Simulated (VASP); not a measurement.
Crystal: Sr2HN.

```xyz
4
Lattice="1.9067 1.1009 6.3023 -1.9067 1.1009 6.3023 0.0000 -2.2017 6.3023" Properties=species:S:1:pos:R:3 pbc="T T T"
Sr    0.0000    0.0000   14.3929
Sr    0.0000    0.0000    4.5139
H     0.0000    0.0000    0.0000
N     0.0000    0.0000    9.4534
```

The cell comes from a database or a generator and needn't be the stable form of this composition.

Base run:

- Program: VASP 6.6.1
- Functional: PBEsol
- Potentials or basis: VASP PAW PBE potentials, release 64 (Sr_sv, H, N)
- Cutoff: 520 eV
- k mesh: 6 × 6 × 6
- Occupations: gaussian, width 0.1 eV
- Spin: no spin polarisation

Its results: band gap on the k mesh 1.75 eV, direct; pressure -1.5 GPa; largest force 0.082 eV/Å.

Task: The run is repeated on the same cell with these changes: functional from PBEsol to PBE; further incar settings from ALGO = Normal; EDIFF = 1e-07; NBANDS = 21 to ALGO = Fast; EDIFF = 1e-07; NBANDS = 21. What comes out?

Result: Band gap on the k mesh 1.82 eV, direct; pressure 0.7 GPa; largest force 0.062 eV/Å.

Caveats: the PAW data sets were made with another functional, which shifts forces and pressure a little (some runs).

A k mesh can miss the band edges.

Wall-clock times with 4 atoms in the input: PBEsol single point, 1.8 min; PBE single point, 3.4 min. They ran on one MPI rank of Intel Xeon Platinum 8559C (Emerald Rapids). Launch command: `mpirun -np 1 vasp_std > vasp.out`. Each time covers all that its run computed. The hosts were shared with other jobs.
